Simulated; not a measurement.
Wanted: the native input for a run.

| Item | Value |
| --- | --- |
| Task | relaxation of cell and atoms |
| Functional | PBEsol |
| Dispersion | D4 |
| Potentials or basis | all-electron LAPW, scalar-relativistic |
| Basis error allowed | 0.002 eV/atom |
| k mesh | 8 × 8 × 5 |
| Occupations | fermi-dirac, width 0.05 eV |
| Spin | no spin polarisation |

The system is Te2Pd (Merenskyite).

```xyz
3
Lattice="4.0365 0.0000 0.0000 -2.0183 3.4957 0.0000 0.0000 0.0000 5.1262" Properties=species:S:1:pos:R:3 pbc="T T T"
Te    2.0183    1.1652    3.8446
Te    0.0000    2.3305    1.2815
Pd    0.0000    0.0000    0.0000
```

The input as run:

input.yaml

```yaml
crystal:
  lattice:
    - [4.0365, 0.0, 0.0]
    - [-2.01825, 3.4957115424, 0.0]
    - [0.0, 0.0, 5.1262]
  atoms:
    - { symbol: Te, position: [0.6666666667, 0.3333333333, 0.75] }
    - { symbol: Te, position: [0.3333333333, 0.6666666667, 0.25] }
    - { symbol: Pd, position: [0.0, 0.0, 0.0] }
kpoints:
  mp_grid: { grid: [8, 8, 5] }
scf:
  occupations: { method: fermi_dirac, width: 0.05 }
hamiltonian:
  xc: pbesol
  dispersion: d4
  pseudopotentials: { kind: all_electron, lapw: { basis_error: 0.002 } }
output:
  forces: true
  stress: true
relax:
  f_tol: 0.01
  max_steps: 60
  cell: {}
```

Potentials or basis: all-electron LAPW, scalar-relativistic.

The run is started by

```sh
$ dft run input.yaml --threads 2 --pin off --max-ram 6144MiB --backend cpu --events-out ev --progress --plain --runs-dir out
```

Results of the run:

```
Relaxed volume                         : 23.25 Å³/atom
Relaxed cell                           : a = 4.012 Å, b = 4.012 Å, c = 5.006 Å, α = 90.00°, β = 90.00°, γ = 120.00°
Space group after relaxing (to 0.05 Å) : P-3m1 (No. 164)
Energy gained by relaxing              : 25.2 meV/atom
Ionic steps                            : 6
Pressure after relaxing                : 0.0 GPa
```

Wall time 2.1 min on 2 threads of Intel(R) Xeon(R) Processor @ 2.50GHz (Skylake/Cascade Lake), with other jobs on the host, peak memory 0.53 GiB.
